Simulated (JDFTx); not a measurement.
# NbRu (Pm-3m) in JDFTx: convergence with k mesh

Aim: find how far k mesh must go before the results for NbRu settle, at PBE. This setting moves, with any that are tied to it; all else stays.

All numbers are computed with JDFTx 1.7.0 (patched build); they aren't measurements. Logs are shortened: lines on timing, memory, paths and dates and some standing lists are left out, and cuts for length are marked. The log counts tension as positive stress, the text compression.

### Step 1. Starting point

Symmetry: Pm-3m, No. 221, cubic system. Conventional cell: a = 3.184 Å, b = 3.184 Å, c = 3.184 Å, α = 90.00°, β = 90.00°, γ = 90.00°. Ru (site symmetry m-3m) is surrounded by 8 Nb at 2.76 Å. Nb (site symmetry m-3m) is surrounded by 8 Ru at 2.76 Å.

### Step 2. With k mesh 1 × 1 × 1

Contents of NbRu.in:

```
include NbRu.lattice
coords-type Lattice
include NbRu.ionpos

ion-species pseudo/Ru.upf
ion-species pseudo/Nb.upf
elec-cutoff 42
elec-ex-corr gga-PBE
kpoint-folding 1 1 1
elec-smearing Gauss 0.0018374661
elec-n-bands 21
electronic-SCF nIterations 100 energyDiffThreshold 1e-09
electronic-minimize nIterations 30 energyDiffThreshold 1e-7
converge-empty-states yes
forces-output-coords Cartesian

dump-name run.$VAR
dump End Ecomponents EigStats BandEigs Kpoints Forces Stress
```

Contents of NbRu.lattice:

```
lattice \
    6.0168879808     0.0000000000     0.0000000000 \
    0.0000000000     6.0168879808     0.0000000000 \
    0.0000000000     0.0000000000     6.0168879808
```

Contents of NbRu.ionpos:

```
ion Ru     0.5000000000     0.5000000000     0.5000000000 1
ion Nb     0.0000000000     0.0000000000     0.0000000000 1
```

Potentials or basis: PseudoDojo-SR-PBE-0.5-standard.

Command:

```sh
> jdftx -c 1 -i NbRu.in -o NbRu.out
```

The program printed:

```text
*************** JDFTx 1.7.0 (patched build) ***************

[... 9 lines left out ...]
---------- Initializing the Grid ----------
R =
[      6.01689            0            0  ]
[            0      6.01689            0  ]
[            0            0      6.01689  ]
unit cell volume = 217.829
G =
[    1.04426          0          0  ]
[          0    1.04426          0  ]
[          0          0    1.04426  ]
Minimum fftbox size, Smin = [  36  36  36  ]
Chosen fftbox size, S = [  36  36  36  ]

---------- Exchange Correlation functional ----------
Initalized PBE GGA exchange.
Initalized PBE GGA correlation.

---------- Setting up pseudopotentials ----------
Width of ionic core gaussian charges (only for fluid interactions / plotting) set to 0

Reading pseudopotential file 'pseudo/Ru.upf':
  'Ru' pseudopotential, 'PBE' functional
  Generated using ONCVPSP code by D. R. Hamann
  16 valence electrons, 4 orbitals, 6 projectors, 1001 radial grid points, with lMax = 2
    4S    l: 0   occupation:  2.0   eigenvalue: -2.806593
    4P    l: 1   occupation:  6.0   eigenvalue: -1.705763
    4D    l: 2   occupation:  7.0   eigenvalue: -0.191184
    5S    l: 0   occupation:  1.0   eigenvalue: -0.155807
  Core radius for overlap checks: 1.34 bohrs.

Reading pseudopotential file 'pseudo/Nb.upf':
  'Nb' pseudopotential, 'PBE' functional
  Generated using ONCVPSP code by D. R. Hamann
  13 valence electrons, 4 orbitals, 6 projectors, 1001 radial grid points, with lMax = 2
    4S    l: 0   occupation:  2.0   eigenvalue: -2.145937
    4P    l: 1   occupation:  6.0   eigenvalue: -1.268628
    4D    l: 2   occupation:  4.0   eigenvalue: -0.111731
    5S    l: 0   occupation:  1.0   eigenvalue: -0.146340
  Core radius for overlap checks: 1.37 bohrs.

Initialized 2 species with 2 total atoms.

Folded 1 k-points by 1x1x1 to 1 k-points.

---------- Setting up k-points, bands, fillings ----------
No reducable k-points.
Computing the number of bands and number of electrons
Calculating initial fillings.
nElectrons:  29.000000   nBands: 21   nStates: 1

----- Setting up reduced wavefunction bases (one per k-point) -----
average nbasis = 2897.000 , ideal nbasis = 2831.938

---------- Setting up ewald sum ----------
Optimum gaussian width for ewald sums = 2.138505 bohr.
Real space sum over 1331 unit cells with max indices [  5  5  5  ]
Reciprocal space sum over 2197 terms with max indices [  6  6  6  ]

---------- Allocating electronic variables ----------
Initializing wave functions:  linear combination of atomic orbitals
Note: number of bands (21) exceeds available atomic orbitals (20)
Ru pseudo-atom occupations:   s ( 2 0 )  p ( 6 )  d ( 8 )
Nb pseudo-atom occupations:   s ( 2 2 )  p ( 6 )  d ( 3 )
	FillingsUpdate:  mu: +1.098446139  nElectrons: 29.000000
LCAOMinimize: Iter:   0  F: -147.8722486306379835  |grad|_K:  2.983e-01  alpha:  1.000e+00
	FillingsUpdate:  mu: +1.137358655  nElectrons: 29.000000
LCAOMinimize: Iter:   1  F: -150.3114203806491389  |grad|_K:  8.792e-02  alpha:  5.116e-01  linmin:  2.366e-01  cgtest: -3.248e+00
LCAOMinimize: 	Bad step direction: g.d > 0.
[... 30 lines of inner loops ...]
LCAOMinimize: Encountered beta<0, resetting CG.
	FillingsUpdate:  mu: +0.810503452  nElectrons: 29.000000
LCAOMinimize: Iter:  12  F: -152.9465108269385212  |grad|_K:  1.925e-07  alpha:  1.292e-01  linmin:  2.742e-02  cgtest: -2.870e-02
LCAOMinimize: Converged (|Delta F|<1.000000e-06 for 2 iters).

-------- Electronic minimization -----------
Will mix electronic density at each iteration.
	FillingsUpdate:  mu: +0.810503452  nElectrons: 29.000000
	FillingsUpdate:  mu: +0.808108792  nElectrons: 29.000000
SCF: Cycle:  0   F: -152.984800543926781   dF: -3.829e-02   |Residual|: 3.933e-02   |deigs|: 2.066e-01
	FillingsUpdate:  mu: +0.803961461  nElectrons: 29.000000
SCF: Cycle:  1   F: -152.983513118637944   dF: +1.287e-03   |Residual|: 2.781e-02   |deigs|: 7.409e-03
	FillingsUpdate:  mu: +0.803705118  nElectrons: 29.000000
SCF: Cycle:  2   F: -152.985323869000638   dF: -1.811e-03   |Residual|: 1.978e-02   |deigs|: 4.260e-03
	FillingsUpdate:  mu: +0.801681713  nElectrons: 29.000000
SCF: Cycle:  3   F: -152.986096986077115   dF: -7.731e-04   |Residual|: 3.293e-03   |deigs|: 2.885e-03
	FillingsUpdate:  mu: +0.802396159  nElectrons: 29.000000
SCF: Cycle:  4   F: -152.986095812256849   dF: +1.174e-06   |Residual|: 2.557e-03   |deigs|: 9.675e-04
	FillingsUpdate:  mu: +0.802054654  nElectrons: 29.000000
SCF: Cycle:  5   F: -152.986102770927346   dF: -6.959e-06   |Residual|: 5.181e-04   |deigs|: 4.345e-04
	FillingsUpdate:  mu: +0.801989887  nElectrons: 29.000000
SCF: Cycle:  6   F: -152.986103142187545   dF: -3.713e-07   |Residual|: 1.974e-04   |deigs|: 8.945e-05
	FillingsUpdate:  mu: +0.801987352  nElectrons: 29.000000
SCF: Cycle:  7   F: -152.986103164724568   dF: -2.254e-08   |Residual|: 1.059e-04   |deigs|: 8.171e-06
	FillingsUpdate:  mu: +0.801991065  nElectrons: 29.000000
SCF: Cycle:  8   F: -152.986103166305043   dF: -1.580e-09   |Residual|: 8.529e-05   |deigs|: 5.750e-06
	FillingsUpdate:  mu: +0.801991978  nElectrons: 29.000000
SCF: Cycle:  9   F: -152.986103166464801   dF: -1.598e-10   |Residual|: 8.333e-05   |deigs|: 1.216e-06
	FillingsUpdate:  mu: +0.801988706  nElectrons: 29.000000
SCF: Cycle: 10   F: -152.986103162461063   dF: +4.004e-09   |Residual|: 1.075e-04   |deigs|: 4.144e-06
	FillingsUpdate:  mu: +0.802011870  nElectrons: 29.000000
SCF: Cycle: 11   F: -152.986103169431232   dF: -6.970e-09   |Residual|: 5.095e-05   |deigs|: 3.035e-05
	FillingsUpdate:  mu: +0.802006090  nElectrons: 29.000000
SCF: Cycle: 12   F: -152.986103171162853   dF: -1.732e-09   |Residual|: 1.599e-05   |deigs|: 7.538e-06
	FillingsUpdate:  mu: +0.802006664  nElectrons: 29.000000
SCF: Cycle: 13   F: -152.986103171134118   dF: +2.873e-11   |Residual|: 1.854e-05   |deigs|: 7.217e-07
	FillingsUpdate:  mu: +0.802004831  nElectrons: 29.000000
SCF: Cycle: 14   F: -152.986103171454147   dF: -3.200e-10   |Residual|: 6.349e-06   |deigs|: 2.404e-06
	FillingsUpdate:  mu: +0.802005024  nElectrons: 29.000000
SCF: Cycle: 15   F: -152.986103171409354   dF: +4.479e-11   |Residual|: 6.450e-06   |deigs|: 2.746e-07
	FillingsUpdate:  mu: +0.802004565  nElectrons: 29.000000
SCF: Cycle: 16   F: -152.986103171442295   dF: -3.294e-11   |Residual|: 3.838e-06   |deigs|: 5.883e-07
	FillingsUpdate:  mu: +0.802004536  nElectrons: 29.000000
SCF: Cycle: 17   F: -152.986103171439083   dF: +3.212e-12   |Residual|: 3.716e-06   |deigs|: 3.527e-08
	FillingsUpdate:  mu: +0.802004701  nElectrons: 29.000000
SCF: Cycle: 18   F: -152.986103171428766   dF: +1.032e-11   |Residual|: 4.390e-06   |deigs|: 2.184e-07
	FillingsUpdate:  mu: +0.802004110  nElectrons: 29.000000
SCF: Cycle: 19   F: -152.986103171446103   dF: -1.734e-11   |Residual|: 1.259e-06   |deigs|: 7.056e-07
	FillingsUpdate:  mu: +0.802004052  nElectrons: 29.000000
SCF: Cycle: 20   F: -152.986103171480437   dF: -3.433e-11   |Residual|: 8.088e-07   |deigs|: 8.292e-08
SCF: Converged (|Delta E|<1.000000e-09 for 2 iters).

Setting wave functions to eigenvectors of Hamiltonian
Converging empty states (this may take a while): |deigs|: 1.848e-07

# Stress tensor in Cartesian coordinates [Eh/a0^3]:
[   0.00113026            0            0  ]
[            0   0.00113026            0  ]
[            0            0   0.00113026  ]

# Ionic positions in lattice coordinates:
ion Ru   0.500000000000000   0.500000000000000   0.500000000000000 1
ion Nb   0.000000000000000   0.000000000000000   0.000000000000000 1

# Forces in Cartesian coordinates:
force Ru   0.000000000000000  -0.000000000000000   0.000000000000000 1
force Nb  -0.000000000000000   0.000000000000000   0.000000000000000 1

# Energy components:
   Eewald =     -127.9279917810799674
       EH =       24.3019973704182171
     Eloc =      -96.1018281543761077
      Enl =       15.4166372568273609
      Exc =      -30.1938812634322176
 Exc_core =       10.6601186108800405
       KE =       50.8621478472939046
-------------------------------------
     Etot =     -152.9828001134687838
       TS =        0.0033030580116401
-------------------------------------
        F =     -152.9861031714804369

IonicMinimize: Iter:   0  F: -152.986103171480437  |grad|_K:  2.295e-44
IonicMinimize: Converged (|grad|_K<1.000000e-04).

#--- Lowdin population analysis ---
# oxidation-state Ru -0.097
# oxidation-state Nb +0.108

Dumping 'run.eigStats' ...
	eMin: -1.898588 at state 0 ( [ +0.000000 +0.000000 +0.000000 ] spin 0 )
	HOMO: +0.692029 at state 0 ( [ +0.000000 +0.000000 +0.000000 ] spin 0 )
	mu  : +0.802004
	LUMO: +0.803757 at state 0 ( [ +0.000000 +0.000000 +0.000000 ] spin 0 )
	eMax: +1.071851 at state 0 ( [ +0.000000 +0.000000 +0.000000 ] spin 0 )
	HOMO-LUMO gap: +0.111728
	Optical gap  : +0.111728 at state 0 ( [ +0.000000 +0.000000 +0.000000 ] spin 0 )
Done!
[note: the HOMO, LUMO and gaps printed at the end count levels as full or empty at half filling, so they show a gap where a level is partly filled]
[note: mu as printed may lie anywhere between the filled and the empty levels]
```

It took 4.4 s on 1 thread of Arm Neoverse V2, shared host; peak memory 0.04 GiB.

What came out:

```
Free energy     : -4162.9639 eV
Pressure        : -33.3 GPa
Loewdin charges : Ru -0.10; Nb +0.11 e
```

### Step 3. With k mesh 2 × 2 × 2

NbRu.in, as its differences from that of step 2:

```diff
@@ -8,3 +8,3 @@
 elec-ex-corr gga-PBE
-kpoint-folding 1 1 1
+kpoint-folding 2 2 2
 elec-smearing Gauss 0.0018374661
```

NbRu.lattice is that of step 2.

NbRu.ionpos is that of step 2.

Potentials or basis: PseudoDojo-SR-PBE-0.5-standard.

Command:

```sh
> jdftx -c 1 -i NbRu.in -o NbRu.out
```

It took 13 s on 1 thread of Arm Neoverse V2, shared host; peak memory 0.05 GiB.

Results:

* Free energy: -4154.3340 eV
* Pressure: -2.4 GPa
* Band gap on the k mesh: none (metal or under the smearing width)

### Step 4. With k mesh 3 × 3 × 3

NbRu.in, as its differences from that of step 3:

```diff
@@ -8,3 +8,3 @@
 elec-ex-corr gga-PBE
-kpoint-folding 2 2 2
+kpoint-folding 3 3 3
 elec-smearing Gauss 0.0018374661
```

NbRu.lattice is that of step 3.

NbRu.ionpos is that of step 3.

Command:

```sh
> jdftx -c 1 -i NbRu.in -o NbRu.out
```

Wall time 9.9 s (1 thread of Arm Neoverse V2, shared host); peak memory 0.05 GiB.

Results:

```
Free energy            : -4155.9584 eV
Pressure               : -2.9 GPa
Band gap on the k mesh : none (metal or under the smearing width)
```

### Step 5. With k mesh 4 × 4 × 4

NbRu.in, as its differences from that of step 4:

```diff
@@ -8,3 +8,3 @@
 elec-ex-corr gga-PBE
-kpoint-folding 3 3 3
+kpoint-folding 4 4 4
 elec-smearing Gauss 0.0018374661
```

NbRu.lattice is that of step 4.

NbRu.ionpos is that of step 4.

Command:

```sh
> jdftx -c 1 -i NbRu.in -o NbRu.out
```

Wall time 27 s (1 thread of Arm Neoverse V2, shared host); peak memory 0.06 GiB.

Results:

| Item | Value |
| --- | --- |
| Free energy | -4155.6228 eV |
| Pressure | -1.1 GPa |
| Band gap on the k mesh | none (metal or under the smearing width) |

### Step 6. With k mesh 5 × 5 × 5

NbRu.in, as its differences from that of step 5:

```diff
@@ -8,3 +8,3 @@
 elec-ex-corr gga-PBE
-kpoint-folding 4 4 4
+kpoint-folding 5 5 5
 elec-smearing Gauss 0.0018374661
```

NbRu.lattice is that of step 5.

NbRu.ionpos is that of step 5.

Potentials or basis: PseudoDojo-SR-PBE-0.5-standard.

Command:

```sh
> jdftx -c 1 -i NbRu.in -o NbRu.out
```

It took 24 s on 1 thread of Arm Neoverse V2, shared host; peak memory 0.06 GiB.

Results (log left out):

```
Free energy            : -4155.7437 eV
Pressure               : -2.4 GPa
Band gap on the k mesh : none (metal or under the smearing width)
```

### Step 7. With k mesh 6 × 6 × 6

NbRu.in, as its differences from that of step 6:

```diff
@@ -8,3 +8,3 @@
 elec-ex-corr gga-PBE
-kpoint-folding 5 5 5
+kpoint-folding 6 6 6
 elec-smearing Gauss 0.0018374661
```

NbRu.lattice is that of step 6.

NbRu.ionpos is that of step 6.

Command:

```sh
> jdftx -c 1 -i NbRu.in -o NbRu.out
```

Wall time 46 s (1 thread of Arm Neoverse V2, shared host); peak memory 0.08 GiB.

Results (log left out):

```
Free energy            : -4155.6893 eV
Pressure               : -1.5 GPa
Band gap on the k mesh : none (metal or under the smearing width)
```

### Step 8. With k mesh 8 × 8 × 8

NbRu.in, as its differences from that of step 7:

```diff
@@ -8,3 +8,3 @@
 elec-ex-corr gga-PBE
-kpoint-folding 6 6 6
+kpoint-folding 8 8 8
 elec-smearing Gauss 0.0018374661
```

NbRu.lattice is that of step 7.

NbRu.ionpos is that of step 7.

Command:

```sh
> jdftx -c 1 -i NbRu.in -o NbRu.out
```

Wall time 78 s (1 thread of Arm Neoverse V2, shared host); peak memory 0.12 GiB.

The run converged. Its results:

```
Free energy            : -4155.6861 eV
Pressure               : -1.8 GPa
Band gap on the k mesh : none (metal or under the smearing width)
```

### Step 9. With k mesh 10 × 10 × 10

NbRu.in, as its differences from that of step 8:

```diff
@@ -8,3 +8,3 @@
 elec-ex-corr gga-PBE
-kpoint-folding 8 8 8
+kpoint-folding 10 10 10
 elec-smearing Gauss 0.0018374661
```

NbRu.lattice is that of step 8.

NbRu.ionpos is that of step 8.

Potentials or basis: PseudoDojo-SR-PBE-0.5-standard.

Command:

```sh
> jdftx -c 1 -i NbRu.in -o NbRu.out
```

Run time: 1.9 min. Hardware: 1 thread of Arm Neoverse V2, shared host; peak memory 0.17 GiB.

Results (log left out):

| Quantity | Value |
| --- | --- |
| Free energy | -4155.6975 eV |
| Pressure | -1.9 GPa |
| Band gap on the k mesh | none (metal or under the smearing width) |

### Step 10. Result

```
      k mesh  energy less the tightest run, at zero smearing (meV/atom)  pressure (GPa)  SCF cycles  CPU time (s)  peak memory (GiB)
   1 × 1 × 1                                                   -3615.41          -33.25          21           4.4               0.04
   2 × 2 × 2                                                     694.11           -2.36          17            13               0.05
   3 × 3 × 3                                                    -129.18           -2.89          12           9.9               0.05
   4 × 4 × 4                                                      39.26           -1.10          17            27               0.06
   5 × 5 × 5                                                     -22.13           -2.35          12            24               0.06
   6 × 6 × 6                                                       3.66           -1.46          12            46               0.08
   8 × 8 × 8                                                       6.28           -1.77          12            78               0.12
10 × 10 × 10                                                       0.00           -1.86          12           110               0.17
```

Against the tightest run, the pressure stays within 0.1 GPa from 8 × 8 × 8 on. Not settled before the last step: the energy (to 1 meV/atom). Meshes of other sizes hit other points, so gaps and Fermi surfaces needn't settle smoothly. The tightest run that finished is the yardstick and may itself not be fully converged.
